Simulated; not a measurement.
## Cu$_{2}$SnHgSe$_{4}$: the relaxed cell by functional

The starting cell is an entry of the Crystallography Open Database (2002):

```
Cu Sn Hg Se
1.0
    -2.91440    2.91440    5.70895
     2.91440   -2.91440    5.70895
     2.91440    2.91440   -5.70895
Cu Sn Hg Se
2 1 1 4
Direct
  0.75000 0.25000 0.50000
  0.25000 0.75000 0.50000
  0.50000 0.50000 0.00000
  0.00000 0.00000 0.00000
  0.39730 0.39730 0.51820
  0.60270 0.12090 0.00000
  0.87910 0.87910 0.48180
  0.12090 0.60270 0.00000
```

Atoms and cell were relaxed at zero pressure with plane-wave PAW DFT (one set of PAW datasets, made under PBE, for all functionals; 420 eV; 7×7×7 Γ-centred mesh, fermi-dirac occupations of width 0.100 eV; no spin polarisation, no spin-orbit coupling, no dispersion correction), keeping the symmetry (I-42m, No. 121).

Question: Which functional gives the smallest cell, and how wide is the spread?

Answer: The relaxed conventional cells:

```csv
functional,a (Å),c (Å),volume (Å³/atom),formation energy (eV/atom)
LDA,5.746,11.322,23.36,-0.242
PBEsol,5.815,11.425,24.15,-0.250
PBE,5.934,11.623,25.58,-0.273
the entry,5.829,11.418,24.25,–
```

LDA gives the smallest volume and PBE the largest, 9.5 % more, the usual order, since LDA overbinds and PBE's gradient terms loosen the lattice. Against the entry's volume: LDA -3.6 %, PBEsol -0.4 %, PBE +5.5 %; PBEsol comes nearest. The formation energies span 0.03 eV an atom, lowest under PBE.

Caveats: each relaxation keeps the start's symmetry, so a distorted cell may lie lower; computed cells are at 0 K with fixed nuclei, while the entry holds thermal expansion, often some tenths of a per cent in volume and more in soft crystals; no spin-orbit coupling, which moves formation energies of heavy elements; formation energies are at zero smearing against the elements' usual phases under the same functional, gases as free molecules, uncorrected.

Run times: 4 timed runs behind this (inputs of 8 atoms) took 57 to 64 s of wall time each, on 2 threads of AMD EPYC 9R45 (Zen 5). Launch command: `dft run input.yaml --threads 2 --pin off --max-ram 5632MiB --backend cpu --events-out ev --progress --plain --runs-dir out`. The hosts were shared, and the program was a development build.
